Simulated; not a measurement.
Crystal: BiAu.

```xyz
2
Lattice="2.2232 -2.2010 0.0000 2.2232 2.2010 0.0000 -0.1657 0.0000 5.7036" Properties=species:S:1:pos:R:3 pbc="T T T"
Bi   -0.0828    0.0000    2.8518
Au    0.0000    0.0000    0.0000
```

The cell comes from a database or a generator and needn't be the stable form of this composition.

```yaml
Program: an electronic-structure code
Task: single point
Functional: PBE
Potentials_or_basis: built-in PAW
Cutoff: "420 eV (not typed: the program's choice for these potentials)"
k_mesh: 9 × 9 × 5
Occupations: fermi-dirac, width 0.05 eV
Spin: no spin polarisation
```

On this cell: pressure 0.1 GPa; largest force under 0.003 eV/Å; band gap on the k mesh none (metal or under the smearing width).

The same run follows on a disturbed copy (atoms moved at random, drawn with an rms of 0.05 Å):

```xyz
2
Lattice="2.2232 -2.2010 0.0000 2.2232 2.2010 0.0000 -0.1657 0.0000 5.7036" Properties=species:S:1:pos:R:3 pbc="T T T"
Bi   -0.1147    0.0475    2.8761
Au   -0.0401    0.0027   -0.0417
```

Q: What does the disturbed cell give?

A: The energy (extrapolated to zero smearing) moves by +5.2 meV/atom; pressure 0.3 GPa; largest force 0.333 eV/Å; band gap on the k mesh none (metal or under the smearing width).

Forces on the atoms (eV/Å):
```
Bi   0.010  0.012 -0.333
Au  -0.010 -0.012  0.332
```

Stress tensor (GPa, compression positive):
```
 0.35  0.01 -0.01
 0.01  0.46 -0.03
-0.01 -0.03  0.14
```

Caveats: spin-orbit coupling is left out, which moves the levels of the heavy elements.

Of two timed runs behind this (PBE single point; inputs of 2 atoms), the shorter took 3.2 s of wall time and the longer 10 s, on 2 threads of Arm Neoverse V1. Launch command: `dft run input.yaml --threads 2 --pin off --max-ram 5120MiB --backend cpu --events-out ev --progress --plain --runs-dir out`. The hosts were shared with other jobs. The program was a development build.
